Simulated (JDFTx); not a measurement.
# NaH (Fm-3m) in JDFTx: further runs

Runs on NaH. Level: LDA. Tasks: equation of state.

All numbers are computed with JDFTx 1.7.0 (patched build); they aren't measurements. Logs are shortened: lines on timing, memory, paths and dates and some standing lists are left out, and cuts for length are marked. The log counts tension as positive stress, the text compression.

## (1) The structure

It takes space group Fm-3m (No. 225, cubic). Conventional cell: a = 4.880 Å, b = 4.880 Å, c = 4.880 Å, α = 90.00°, β = 90.00°, γ = 90.00°. Na (site symmetry m-3m) is surrounded by 6 H at 2.44 Å. Around H (site symmetry m-3m) lie 6 Na at 2.44 Å.

## (2) Equation of state, LDA, 13.66 Å³/atom (volume scaled by 0.94)

Contents of NaH.in:

```
lattice \
    0.0000000000     4.5168046848     4.5168046848 \
    4.5168046848     0.0000000000     4.5168046848 \
    4.5168046848     4.5168046848     0.0000000000
coords-type Cartesian
ion Na     0.0000000000     0.0000000000     0.0000000000 1
ion H      4.5168046848     4.5168046848     4.5168046848 1

ion-species pseudo/Na.upf
ion-species pseudo/H.upf
elec-cutoff 44 352
elec-ex-corr lda-PW
kpoint-folding 9 9 9
elec-smearing Fermi 0.0018374661
elec-n-bands 10
electronic-SCF nIterations 100 energyDiffThreshold 1e-09
electronic-minimize nIterations 30 energyDiffThreshold 1e-7
forces-output-coords Cartesian

dump-name run.$VAR
dump End Ecomponents EigStats BandEigs Kpoints Forces Stress ElecDensity Dtot KEdensity
```

Potentials or basis: PseudoDojo-SR-LDA-0.4.1-standard with smoothed tails.

Started as:

```console
$ jdftx -c 1 -i NaH.in -o NaH.out
```

Log:

```text
*************** JDFTx 1.7.0 (patched build) ***************

Input parsed successfully to the following command list (including defaults):
[... the input with its defaults ...]

---------- Setting up symmetries ----------

Found 48 point-group symmetries of the bravais lattice
Found 48 space-group symmetries with basis
Applied RMS atom displacement 3.65503e-16 bohrs to make symmetries exact.

---------- Initializing the Grid ----------
R =
[            0       4.5168       4.5168  ]
[       4.5168            0       4.5168  ]
[       4.5168       4.5168            0  ]
unit cell volume = 184.299
G =
[  -0.695534   0.695534   0.695534  ]
[   0.695534  -0.695534   0.695534  ]
[   0.695534   0.695534  -0.695534  ]
Minimum fftbox size, Smin = [  56  56  56  ]
Chosen fftbox size, S = [  56  56  56  ]

---------- Initializing tighter grid for wavefunction operations ----------
R =
[            0       4.5168       4.5168  ]
[       4.5168            0       4.5168  ]
[       4.5168       4.5168            0  ]
unit cell volume = 184.299
G =
[  -0.695534   0.695534   0.695534  ]
[   0.695534  -0.695534   0.695534  ]
[   0.695534   0.695534  -0.695534  ]
Minimum fftbox size, Smin = [  40  40  40  ]
Chosen fftbox size, S = [  40  40  40  ]

---------- Exchange Correlation functional ----------
Initalized Slater LDA exchange.
Initalized Perdew-Wang LDA correlation.

---------- Setting up pseudopotentials ----------
Width of ionic core gaussian charges (only for fluid interactions / plotting) set to 0

Reading pseudopotential file 'pseudo/Na.upf':
  'Na' pseudopotential, 'SLA  PW   NOGX NOGC' functional
  Generated using ONCVPSP code by D. R. Hamann
  9 valence electrons, 3 orbitals, 4 projectors, 1001 radial grid points, with lMax = 1
    2S    l: 0   occupation:  2.0   eigenvalue: -2.070187
    2P    l: 1   occupation:  6.0   eigenvalue: -1.059373
    3S    l: 0   occupation:  1.0   eigenvalue: -0.103610
  Core radius for overlap checks: 1.48 bohrs.

Reading pseudopotential file 'pseudo/H.upf':
  'H' pseudopotential, 'SLA  PW   NOGX NOGC' functional
  Generated using ONCVPSP code by D. R. Hamann
  1 valence electrons, 1 orbitals, 3 projectors, 1001 radial grid points, with lMax = 1
    1S    l: 0   occupation:  1.0   eigenvalue: -0.233459
  Core radius for overlap checks: 0.96 bohrs.

Initialized 2 species with 2 total atoms.

Folded 1 k-points by 9x9x9 to 729 k-points.

---------- Setting up k-points, bands, fillings ----------
Reduced to 35 k-points under symmetry.
Computing the number of bands and number of electrons
Calculating initial fillings.
nElectrons:  10.000000   nBands: 10   nStates: 35

----- Setting up reduced wavefunction bases (one per k-point) -----
average nbasis = 2569.099 , ideal nbasis = 2569.194

---------- Setting up ewald sum ----------
Optimum gaussian width for ewald sums = 2.051455 bohr.
Real space sum over 1331 unit cells with max indices [  5  5  5  ]
Reciprocal space sum over 2197 terms with max indices [  6  6  6  ]

---------- Allocating electronic variables ----------
Initializing wave functions:  linear combination of atomic orbitals
Note: number of bands (10) exceeds available atomic orbitals (6)
Na pseudo-atom occupations:   s ( 2 1 )  p ( 6 )
H pseudo-atom occupations:   s ( 1 )
	FillingsUpdate:  mu: +0.147965621  nElectrons: 10.000000
LCAOMinimize: Iter:   0  F: -46.1871669791898540  |grad|_K:  2.684e-03  alpha:  1.000e+00
	FillingsUpdate:  mu: +0.100000000  nElectrons: 10.000000
LCAOMinimize: Iter:   1  F: -46.1960429195932250  |grad|_K:  3.526e-05  alpha:  6.882e-01  linmin:  2.203e-01  cgtest: -3.629e-01
	FillingsUpdate:  mu: +0.100000000  nElectrons: 10.000000
LCAOMinimize: Iter:   2  F: -46.1960444761159081  |grad|_K:  1.346e-05  alpha:  8.344e-01  linmin:  4.757e-04  cgtest:  3.840e-01
LCAOMinimize: Encountered beta<0, resetting CG.
	FillingsUpdate:  mu: +0.100000000  nElectrons: 10.000000
LCAOMinimize: Iter:   3  F: -46.1960446922490604  |grad|_K:  3.095e-07  alpha:  6.821e-01  linmin: -7.658e-04  cgtest:  2.298e-03
	FillingsUpdate:  mu: +0.100000000  nElectrons: 10.000000
LCAOMinimize: Iter:   4  F: -46.1960446924105312  |grad|_K:  2.253e-08  alpha:  9.636e-01  linmin:  1.374e-03  cgtest: -1.003e-02
LCAOMinimize: Converged (|Delta F|<1.000000e-06 for 2 iters).

-------- Electronic minimization -----------
Will mix electronic density at each iteration.
	FillingsUpdate:  mu: +0.100000000  nElectrons: 10.000000
	FillingsUpdate:  mu: +0.100000000  nElectrons: 10.000000
SCF: Cycle:  0   F: -46.204598932880486   dF: -8.554e-03   |Residual|: 2.373e-02   |deigs|: 1.300e-01
	FillingsUpdate:  mu: +0.100000000  nElectrons: 10.000000
SCF: Cycle:  1   F: -46.204849841855676   dF: -2.509e-04   |Residual|: 9.464e-03   |deigs|: 4.368e-03
	FillingsUpdate:  mu: +0.100000000  nElectrons: 10.000000
SCF: Cycle:  2   F: -46.204898715153519   dF: -4.887e-05   |Residual|: 1.299e-03   |deigs|: 1.488e-03
	FillingsUpdate:  mu: +0.100000000  nElectrons: 10.000000
SCF: Cycle:  3   F: -46.204898909459658   dF: -1.943e-07   |Residual|: 2.395e-04   |deigs|: 1.306e-04
	FillingsUpdate:  mu: +0.100000000  nElectrons: 10.000000
SCF: Cycle:  4   F: -46.204898935743870   dF: -2.628e-08   |Residual|: 5.270e-05   |deigs|: 1.245e-04
	FillingsUpdate:  mu: +0.100000000  nElectrons: 10.000000
SCF: Cycle:  5   F: -46.204898936771855   dF: -1.028e-09   |Residual|: 2.317e-05   |deigs|: 4.507e-05
	FillingsUpdate:  mu: +0.100000000  nElectrons: 10.000000
SCF: Cycle:  6   F: -46.204898936858001   dF: -8.615e-11   |Residual|: 2.424e-06   |deigs|: 6.219e-05
	FillingsUpdate:  mu: +0.100000000  nElectrons: 10.000000
SCF: Cycle:  7   F: -46.204898936867764   dF: -9.763e-12   |Residual|: 9.442e-07   |deigs|: 6.417e-05
SCF: Converged (|Delta E|<1.000000e-09 for 2 iters).

Setting wave functions to eigenvectors of Hamiltonian

# Stress tensor in Cartesian coordinates [Eh/a0^3]:
[  4.71019e-05            0            0  ]
[            0  4.71019e-05            0  ]
[            0            0  4.71019e-05  ]

# Ionic positions in cartesian coordinates:
ion Na   0.000000000000000   0.000000000000000   0.000000000000000 1
ion H   4.516804684800001   4.516804684800001   4.516804684800001 1

# Forces in Cartesian coordinates:
force Na   0.000000000000000   0.000000000000000  -0.000000000000000 1
force H  -0.000000000000000  -0.000000000000000   0.000000000000000 1

# Energy components:
   Eewald =      -21.8945642776948084
       EH =       18.1697284226205724
     Eloc =      -48.7988450793812802
      Enl =      -14.9476889885133239
      Exc =       -7.0154236112836115
       KE =       28.2818945973846780
-------------------------------------
     Etot =      -46.2048989368677638
       TS =        0.0000000000000000
-------------------------------------
        F =      -46.2048989368677638

IonicMinimize: Iter:   0  F: -46.204898936867764  |grad|_K:       -nan
IonicMinimize: None of the convergence criteria satisfied after 0 iterations.

#--- Lowdin population analysis ---
# oxidation-state Na +0.576
# oxidation-state H -0.552

Dumping 'run.eigStats' ...
	eMin: -1.796745 at state 0 ( [ +0.000000 +0.000000 +0.000000 ] spin 0 )
	HOMO: +0.026923 at state 33 ( [ +0.111111 +0.444444 -0.333333 ] spin 0 )
	mu  : +0.100000
	LUMO: +0.165861 at state 9 ( [ +0.000000 +0.111111 -0.444444 ] spin 0 )
	eMax: +0.706325 at state 22 ( [ +0.000000 +0.333333 -0.333333 ] spin 0 )
	HOMO-LUMO gap: +0.138938
	Optical gap  : +0.167239 at state 9 ( [ +0.000000 +0.111111 -0.444444 ] spin 0 )
Done!
[note: mu as printed may lie anywhere between the filled and the empty levels]
```

It took 21 s on 1 thread of Intel Xeon Platinum 8375C at 2.90GHz (Ice Lake), shared host; peak memory 0.09 GiB.

What came out:

```yaml
Free_energy: -1257.2994 eV
Pressure: -1.4 GPa
Band_gap_on_the_k_mesh: 3.78 eV, indirect (least direct gap 4.55 eV)
Loewdin_charges: Na +0.58; H -0.55 e
```

Caveat: an odd mesh through Γ misses points on the zone boundary, where band edges often lie.

## (3) Equation of state, LDA, 13.95 Å³/atom (volume scaled by 0.96)

Contents of NaH.in:

```
lattice \
    0.0000000000     4.5486142164     4.5486142164 \
    4.5486142164     0.0000000000     4.5486142164 \
    4.5486142164     4.5486142164     0.0000000000
coords-type Cartesian
ion Na     0.0000000000     0.0000000000     0.0000000000 1
ion H      4.5486142164     4.5486142164     4.5486142164 1

ion-species pseudo/Na.upf
ion-species pseudo/H.upf
elec-cutoff 44 352
elec-ex-corr lda-PW
kpoint-folding 9 9 9
elec-smearing Fermi 0.0018374661
elec-n-bands 10
electronic-SCF nIterations 100 energyDiffThreshold 1e-09
electronic-minimize nIterations 30 energyDiffThreshold 1e-7
forces-output-coords Cartesian

dump-name run.$VAR
dump End Ecomponents EigStats BandEigs Kpoints Forces Stress
```

Potentials or basis: PseudoDojo-SR-LDA-0.4.1-standard with smoothed tails.

Started as:

```console
$ jdftx -c 1 -i NaH.in -o NaH.out
```

Wall time 22 s (1 thread of Intel Xeon Platinum 8375C at 2.90GHz (Ice Lake), shared host); peak memory 0.09 GiB.

Results (log left out):

```yaml
Free_energy: -1257.2935 eV
Pressure: -1.8 GPa
Band_gap_on_the_k_mesh: 3.74 eV, indirect (least direct gap 4.50 eV)
Loewdin_charges: Na +0.57; H -0.55 e
```

Caveat: an odd mesh through Γ misses points on the zone boundary, where band edges often lie.

## (4) Equation of state, LDA, 14.24 Å³/atom (volume scaled by 0.98)

NaH.in, as its differences from that of step 3:

```diff
@@ -1,8 +1,8 @@
 lattice \
-    0.0000000000     4.5486142164     4.5486142164 \
-    4.5486142164     0.0000000000     4.5486142164 \
-    4.5486142164     4.5486142164     0.0000000000
+    0.0000000000     4.5799849609     4.5799849609 \
+    4.5799849609     0.0000000000     4.5799849609 \
+    4.5799849609     4.5799849609     0.0000000000
 coords-type Cartesian
 ion Na     0.0000000000     0.0000000000     0.0000000000 1
-ion H      4.5486142164     4.5486142164     4.5486142164 1
+ion H      4.5799849609     4.5799849609     4.5799849609 1
```

Started as:

```console
$ jdftx -c 1 -i NaH.in -o NaH.out
```

Run time: 22 s. Hardware: 1 thread of Intel Xeon Platinum 8375C at 2.90GHz (Ice Lake), shared host; peak memory 0.09 GiB.

Results (log left out):

* Free energy: -1257.2862 eV
* Pressure: -2.2 GPa
* Band gap on the k mesh: 3.71 eV, indirect (least direct gap 4.46 eV)
* Loewdin charges: Na +0.57; H -0.55 e

Caveat: an odd mesh through Γ misses points on the zone boundary, where band edges often lie.

## (5) Equation of state, LDA, 14.53 Å³/atom

NaH.in, as its differences from that of step 4:

```diff
@@ -1,8 +1,8 @@
 lattice \
-    0.0000000000     4.5799849609     4.5799849609 \
-    4.5799849609     0.0000000000     4.5799849609 \
-    4.5799849609     4.5799849609     0.0000000000
+    0.0000000000     4.6109317441     4.6109317441 \
+    4.6109317441     0.0000000000     4.6109317441 \
+    4.6109317441     4.6109317441     0.0000000000
 coords-type Cartesian
 ion Na     0.0000000000     0.0000000000     0.0000000000 1
-ion H      4.5799849609     4.5799849609     4.5799849609 1
+ion H      4.6109317441     4.6109317441     4.6109317441 1
```

Started as:

```console
$ jdftx -c 1 -i NaH.in -o NaH.out
```

Wall time 25 s (1 thread of Intel Xeon Platinum 8375C at 2.90GHz (Ice Lake), shared host); peak memory 0.09 GiB.

The run converged. Its results:

* Free energy: -1257.2774 eV
* Pressure: -2.6 GPa
* Band gap on the k mesh: 3.67 eV, indirect (least direct gap 4.42 eV)
* Loewdin charges: Na +0.57; H -0.55 e

Caveat: an odd mesh through Γ misses points on the zone boundary, where band edges often lie.

## (6) Equation of state, LDA, 14.82 Å³/atom (volume scaled by 1.02)

NaH.in, as its differences from that of step 5:

```diff
@@ -1,8 +1,8 @@
 lattice \
-    0.0000000000     4.6109317441     4.6109317441 \
-    4.6109317441     0.0000000000     4.6109317441 \
-    4.6109317441     4.6109317441     0.0000000000
+    0.0000000000     4.6414686058     4.6414686058 \
+    4.6414686058     0.0000000000     4.6414686058 \
+    4.6414686058     4.6414686058     0.0000000000
 coords-type Cartesian
 ion Na     0.0000000000     0.0000000000     0.0000000000 1
-ion H      4.6109317441     4.6109317441     4.6109317441 1
+ion H      4.6414686058     4.6414686058     4.6414686058 1
```

Potentials or basis: PseudoDojo-SR-LDA-0.4.1-standard with smoothed tails.

Started as:

```console
$ jdftx -c 1 -i NaH.in -o NaH.out
```

Wall time 22 s (1 thread of Intel Xeon Platinum 8375C at 2.90GHz (Ice Lake), shared host); peak memory 0.09 GiB.

Results (log left out):

* Free energy: -1257.2674 eV
* Pressure: -2.9 GPa
* Band gap on the k mesh: 3.64 eV, indirect (least direct gap 4.37 eV)
* Loewdin charges: Na +0.57; H -0.55 e

Caveat: an odd mesh through Γ misses points on the zone boundary, where band edges often lie.

## (7) Equation of state, LDA, 15.11 Å³/atom (volume scaled by 1.04)

NaH.in, as its differences from that of step 6:

```diff
@@ -1,8 +1,8 @@
 lattice \
-    0.0000000000     4.6414686058     4.6414686058 \
-    4.6414686058     0.0000000000     4.6414686058 \
-    4.6414686058     4.6414686058     0.0000000000
+    0.0000000000     4.6716088569     4.6716088569 \
+    4.6716088569     0.0000000000     4.6716088569 \
+    4.6716088569     4.6716088569     0.0000000000
 coords-type Cartesian
 ion Na     0.0000000000     0.0000000000     0.0000000000 1
-ion H      4.6414686058     4.6414686058     4.6414686058 1
+ion H      4.6716088569     4.6716088569     4.6716088569 1
```

Started as:

```console
$ jdftx -c 1 -i NaH.in -o NaH.out
```

Run time: 22 s. Hardware: 1 thread of Intel Xeon Platinum 8375C at 2.90GHz (Ice Lake), shared host; peak memory 0.09 GiB.

It converged, with:

- Free energy: -1257.2563 eV
- Pressure: -3.2 GPa
- Band gap on the k mesh: 3.61 eV, indirect (least direct gap 4.33 eV)
- Loewdin charges: Na +0.57; H -0.54 e

Caveat: an odd mesh through Γ misses points on the zone boundary, where band edges often lie.

## (8) Equation of state, LDA, 15.40 Å³/atom (volume scaled by 1.06)

NaH.in, as its differences from that of step 7:

```diff
@@ -1,8 +1,8 @@
 lattice \
-    0.0000000000     4.6716088569     4.6716088569 \
-    4.6716088569     0.0000000000     4.6716088569 \
-    4.6716088569     4.6716088569     0.0000000000
+    0.0000000000     4.7013651296     4.7013651296 \
+    4.7013651296     0.0000000000     4.7013651296 \
+    4.7013651296     4.7013651296     0.0000000000
 coords-type Cartesian
 ion Na     0.0000000000     0.0000000000     0.0000000000 1
-ion H      4.6716088569     4.6716088569     4.6716088569 1
+ion H      4.7013651296     4.7013651296     4.7013651296 1
```

Started as:

```console
$ jdftx -c 1 -i NaH.in -o NaH.out
```

It took 22 s on 1 thread of Intel Xeon Platinum 8375C at 2.90GHz (Ice Lake), shared host; peak memory 0.1 GiB.

The run converged. Its results:

```yaml
Free_energy: -1257.2442 eV
Pressure: -3.5 GPa
Band_gap_on_the_k_mesh: 3.57 eV, indirect (least direct gap 4.29 eV)
Loewdin_charges: Na +0.57; H -0.54 e
```

Caveat: an odd mesh through Γ misses points on the zone boundary, where band edges often lie.

## (9) Equation of state, LDA

Potentials or basis: PseudoDojo-SR-LDA-0.4.1-standard with smoothed tails.

No new run: the results of the series are fitted here.

What came out:

```
Equilibrium volume : 12.91 Å³/atom (rough: see the caveat)
Bulk modulus       : 27 GPa (rough)
```

Energy against volume, from the lowest point:
```csv
volume (Å³/atom),energy (meV/atom)
13.655,0.00
13.946,2.92
14.236,6.60
14.527,10.97
14.817,15.96
15.108,21.51
15.398,27.56
```

Caveat: the minimum lies near or beyond the end of the volumes run.
